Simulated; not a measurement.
# GaN with an N vacancy, one structure, two calculations

Cell: a supercell of GaN (wurtzite type, P6_3mc) built from a COD entry, with the ions relaxed around the defect (PBE).

Space group P3m1 (No. 156); a = 6.3600, c = 10.3320 Å, γ = 120.00°.

| site | Wyckoff | site symmetry | x | y | z |
| --- | --- | --- | --- | --- | --- |
| Ga1 | 1a | 3m. | 0.0000 | 0.0000 | 0.9644 |
| Ga2 | 1a | 3m. | 0.0000 | 0.0000 | 0.5032 |
| Ga3 | 3d | .m. | 0.9967 | 0.4984 | 0.9967 |
| Ga4 | 3d | .m. | 0.9952 | 0.4976 | 0.5024 |
| Ga9 | 3d | .m. | 0.1830 | 0.8170 | 0.2577 |
| Ga10 | 3d | .m. | 0.1685 | 0.8315 | 0.7471 |
| Ga15 | 1c | 3m. | 0.6667 | 0.3333 | 0.2543 |
| Ga16 | 1c | 3m. | 0.6667 | 0.3333 | 0.7500 |
| N17 | 1a | 3m. | 0.0000 | 0.0000 | 0.6910 |
| N18 | 3d | .m. | 0.9960 | 0.4980 | 0.1865 |
| N19 | 3d | .m. | 0.9998 | 0.4999 | 0.6886 |
| N24 | 3d | .m. | 0.1654 | 0.8346 | 0.4385 |
| N25 | 3d | .m. | 0.1683 | 0.8317 | 0.9400 |
| N30 | 1c | 3m. | 0.6667 | 0.3333 | 0.4391 |
| N31 | 1c | 3m. | 0.6667 | 0.3333 | 0.9379 |

One atom of each set is listed.

First run. Method: Kohn–Sham DFT, PBE, plane waves and PAW, scalar-relativistic, 420 eV cutoff, Γ-centred 4×4×2 k-points, Fermi–Dirac smearing 0.01 eV, cell charge +3.

| site | V_zz (10²¹ V/m²) | η |
| --- | --- | --- |
| Ga1 | 25.9 | 0.00 |
| Ga2 | -1.21 | 0.00 |
| Ga3 | 3.26 | 0.46 |
| Ga4 | -2.96 | 0.72 |
| Ga9 | 23.0 | 0.13 |
| Ga10 | 3.83 | 0.32 |
| Ga15 | -3.02 | 0.00 |
| Ga16 | -0.054 | 0.00 |
| N17 | 0.32 | 0.00 |
| N18 | 2.53 | 0.99 |
| N19 | 0.31 | 0.17 |
| N24 | 2.16 | 0.36 |
| N25 | 1.24 | 0.60 |
| N31 | -0.15 | 0.00 |

Second run. The same atoms and settings, except that the functional is r2SCAN and the cutoff is 500 eV.

Task: Given the first result, estimate the second.

Result: 

```csv
site,V_zz,η,change of V_zz
Ga1,26.5,0.00,+0.54
Ga2,-1.39,0.00,-0.18
Ga3,3.55,0.46,+0.29
Ga4,-3.14,0.72,-0.18
Ga9,23.9,0.13,+0.84
Ga10,4.14,0.31,+0.31
Ga15,-3.21,0.00,-0.19
Ga16,0.13,0.00,+0.18
N17,0.49,0.00,+0.17
N18,2.79,0.93,+0.26
N19,0.49,0.16,+0.18
N24,2.49,0.34,+0.33
N25,1.40,0.61,+0.16
N31,-0.073,0.00,+0.08
```

The largest change of V_zz is on Ga9, from 23.0 to 23.9. In per cent, |V_zz| changes by +2 to +9 on Ga, +10 to +15 on N (all sites that start above 2). V_zz changes sign on Ga16 (same axis). The table leaves out 1 of the 15 sites, with |V_zz| up to 0.27; their tensors move by 0.06 at most along any direction. The statements above cover all sites.

The run isn't spin-polarised, and a state with spin may lie lower. The defect repeats with the cell of 31 atoms, so it feels its images: sites between two images don't show the values beside a lone defect, and zeros or small values of η there can come from the images' arrangement. Ga and N carry a gradient in the pure host already, so the values there aren't the defect's effect alone. The relaxation keeps the symmetry of the vacancy's site, so distortions that break it, Jahn–Teller ones too, aren't explored. A uniform background compensates the cell's charge. The defect cell has no gap above 0.1 eV on its mesh, so the values can hang on the smearing and the k-mesh.
For the first run: The cell keeps the host's lattice, where the PBE pressure is 14 GPa (in a charged cell this depends on the convention for the mean potential).
For the second run: The cell keeps the host's lattice, where the r2SCAN pressure is 8 GPa (in a charged cell this depends on the convention for the mean potential).

Of two timed runs behind this (inputs of 31 atoms), the shorter took 3.2 min of wall time and the longer 6.4 min, on one thread of Arm Neoverse V1. Launch command: `dft run input.yaml --threads 1 --pin off --max-ram 3072MiB --backend cpu --events-out ev --progress --plain --runs-dir out`. The machines were shared, so the times are rough. The program was a development build.
